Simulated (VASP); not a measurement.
Input of a VASP 6.6.1 run:

The input run.py:

```python
from ase import Atoms
from ase.calculators.vasp import Vasp
from ase.dft.dos import DOS

atoms = Atoms(
    ['Se', 'Mg'],
    cell=[[0.0, 2.9689276942, 2.9689276942], [2.9689276942, 0.0, 2.9689276942], [2.9689276942, 2.9689276942, 0.0]],
    scaled_positions=[[0.75, 0.75, 0.75], [0.0, 0.0, 0.0]],
    pbc=True,
)
calc = Vasp(
    directory='calc',
    xc='r2scan',
    pp='PBE',
    setups='recommended',
    prec='Accurate',
    encut=520,
    ediff=1e-06,
    ismear=-5,
    sigma=0.05,
    lreal=False,
    lasph=True,
    nelm=60,
    algo='Normal',
    isif=2,
    lwave=False,
    lcharg=False,
    lmixtau=True,
    ivdw=12,
    vdw_s6=1.0,
    vdw_s8=0.78981345,
    vdw_a1=0.49484001,
    vdw_a2=5.73083694,
    lorbit=10,
    kpts=[8, 8, 8],
    gamma=True,
    nbands=11,
)
atoms.calc = calc

print('energy (eV):', atoms.get_potential_energy())
print('free energy (eV):', atoms.get_potential_energy(force_consistent=True))
print('forces (eV/A):')
print(atoms.get_forces())
print('stress (eV/A^3, Voigt):', atoms.get_stress())
print('Fermi level (eV):', calc.get_fermi_level())
dos = DOS(calc, width=0.05, window=(-10, 10), npts=301)
print('E - E_F (eV), DOS (1/eV)')
for e, g in zip(dos.get_energies(), dos.get_dos()):
    print(f'{e:8.3f} {g:10.4f}')
```

Potentials or basis: VASP PAW PBE potentials, release 64 (Se, Mg).

Command:

```sh
$ python run.py
```

(1) Predict the pressure.

(2) What does it give for the dispersion energy per atom?

Results:

(1) -0.9 GPa.

(2) -0.136 eV.

Caveat: the PAW data sets were made with another functional, which shifts forces and pressure a little.

Cost: the VASP run behind this (2 atoms in its input) took 4 min of wall time on one MPI rank of AMD EPYC 7R43 (Zen 3). The host was shared, so the time is rough.
